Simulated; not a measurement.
**TiPd: equation of state with r2SCAN**

The system is TiPd.

```xyz
2
Lattice="3.1800 0.0000 0.0000 0.0000 3.1800 0.0000 0.0000 0.0000 3.1800" Properties=species:S:1:pos:R:3 pbc="T T T"
Pd    0.0000    0.0000    0.0000
Ti    1.5900    1.5900    1.5900
```

```yaml
Program: an electronic-structure code
Task: equation of state
Functional: r2SCAN
Potentials_or_basis: all-electron LAPW, scalar-relativistic
Basis_error_allowed: 0.001 eV/atom
k_mesh: 8 × 8 × 8
Occupations: fermi-dirac, width 0.05 eV
Spin: no spin polarisation
```

```yaml
Equilibrium_volume: 15.72 Å³/atom
Bulk_modulus: 165 GPa
Pressure_derivative_of_the_bulk_modulus: 4.5
```

Energy against volume, from the lowest point:
```
volume (Å³/atom)  energy (meV/atom)
          15.114              12.93
          15.436               2.71
          15.757               0.00
          16.079               4.00
          16.400              14.01
          16.722              29.37
          17.043              49.50
```

All runs of the series together: 2.8 min on 1 thread of Arm Neoverse N1, with other jobs on the host.
